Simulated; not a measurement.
## Convergence of ZnCu

```
Zn Cu
1.0
     2.92055    0.00000    0.00000
     0.00000    2.92055    0.00000
     0.00000    0.00000    2.92055
Zn Cu
1 1
Cartesian
  1.4603 1.4603 1.4603
  0.0000 0.0000 0.0000
```

Atoms are numbered in the order listed.

The cell is the one relaxed in the Materials Project (mp-987), not relaxed further here; entries there can be hypothetical.

Method: DFT, r2SCAN, all-electron LAPW, scalar-relativistic.

Settings: a Γ-centred 12×12×12 k mesh, Fermi–Dirac smearing of 0.05 eV, basis error target 1 meV/atom, no spin polarisation. One setting is then changed at a time.

```
         k mesh  free energy less the base's (meV/atom)  P (GPa)  cutoff chosen (eV)
12×12×12 (base)                                     0.0    -0.13                 301
          4×4×4                                   -36.0    -1.13                 301
          6×6×6                                    41.7     0.19                 301
          9×9×9                                     6.1    -0.04                 301
       17×17×17                                    -1.8    -0.31                 301
```

Run times: 5 timed runs behind this (inputs of 2 atoms) took 9.6 to 60 s of wall time each (median 17 s), on one thread of AMD EPYC 7R43 (Zen 3), where recorded. Some hosts were shared, so the times are rough. The program was a development build.
